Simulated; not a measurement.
The system is Ca3GeO.

```
CELL_PARAMETERS angstrom
4.72800 0.00000 0.00000
0.00000 4.72800 0.00000
0.00000 0.00000 4.72800
ATOMIC_POSITIONS crystal
Ge 0.00000 0.00000 0.00000
Ca 0.50000 0.00000 0.50000
Ca 0.00000 0.50000 0.50000
Ca 0.50000 0.50000 0.00000
O 0.50000 0.50000 0.50000
```

| Item | Value |
| --- | --- |
| Program | unnamed code |
| Task | single point |
| Functional | PBE |
| Potentials or basis | built-in PAW |
| Cutoff | 420 eV (not typed: the program's choice for these potentials) |
| k mesh | 6 × 6 × 6 |
| Occupations | fermi-dirac, width 0.05 eV |
| Spin | no spin polarisation |

On this cell: pressure 0.3 GPa; largest force zero by symmetry; band gap on the k mesh none (metal or under the smearing width).

The same run follows on a disturbed copy (atoms moved at random, drawn with an rms of 0.05 Å):

```
Ge Ca O
1.0
     4.72800    0.00000    0.00000
     0.00000    4.72800    0.00000
     0.00000    0.00000    4.72800
Ge Ca O
1 3 1
Cartesian
  -0.0442 -0.0208 -0.0076
  2.3869 0.0438 2.4329
  0.0118 2.3792 2.3618
  2.3368 2.3514 -0.0092
  2.3992 2.4058 2.4176
```

Question: What does the disturbed cell give?

Answer: The energy (extrapolated to zero smearing) moves by +6.8 meV/atom; pressure 0.4 GPa; largest force 0.439 eV/Å; band gap on the k mesh 0.07 eV, direct.

Forces in eV/Å, atoms in the order of the input:
```
Ge   0.137  0.116  0.074
Ca   0.007 -0.276 -0.187
Ca  -0.061  0.118 -0.007
Ca   0.132  0.187  0.375
O   -0.214 -0.144 -0.255
```

Stress tensor (GPa, compression positive):
```
 0.32 -0.01  0.05
-0.01  0.30  0.04
 0.05  0.04  0.54
```

A k mesh can miss the band edges.

Timing: of two timed runs behind this (PBE single point; inputs of 5 atoms), the shorter took 1.7 s of wall time and the longer 14 s, on 2 threads of Arm Neoverse V2. Launch command: `dft run input.yaml --threads 2 --pin off --max-ram 5120MiB --backend cpu --events-out ev --progress --plain --runs-dir out`. The hosts were shared with other jobs. The program was a development build.
